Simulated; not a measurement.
Theory: DFT PBE, scalar-relativistic, plane waves, PAW.

Settings: cutoff 420 eV, Γ-centred mesh 12×12×12 on the computed 2-atom cell, Gaussian smearing of 0.05 eV; no spin polarisation.

```xyz
2
Lattice="-0.0187 2.7351 2.7930 2.6511 -0.0329 2.8073 2.7117 2.8099 -0.0935" Properties=species:S:1:pos:R:3 pbc="T T T"
Ga   -0.0745   -0.0294    0.0590
As    4.0826    4.1635    4.0711
```

(1) Is this geometry at equilibrium? Which atom feels the largest force?

(2) Give all forces and the stress.

Results:

(1) It isn't. Atom 2 (As) feels (-1.65, -0.18, 0.99) eV/Å, 1.934 eV/Å in size, and symmetry-related atoms feel the same size.

(2)
```tsv
atom	Fx	Fy	Fz
Ga1	1.655	0.179	-0.985
As2	-1.655	-0.179	0.985
```
Stress (GPa, compression positive):
```
11.43 -4.42  2.36
-4.42 10.99  8.13
 2.36  8.13  9.33
```

Timing: the PBE single point behind this (2 atoms in its input) took 66 s (wall time) on one thread (processor not recorded). The program was a development build.
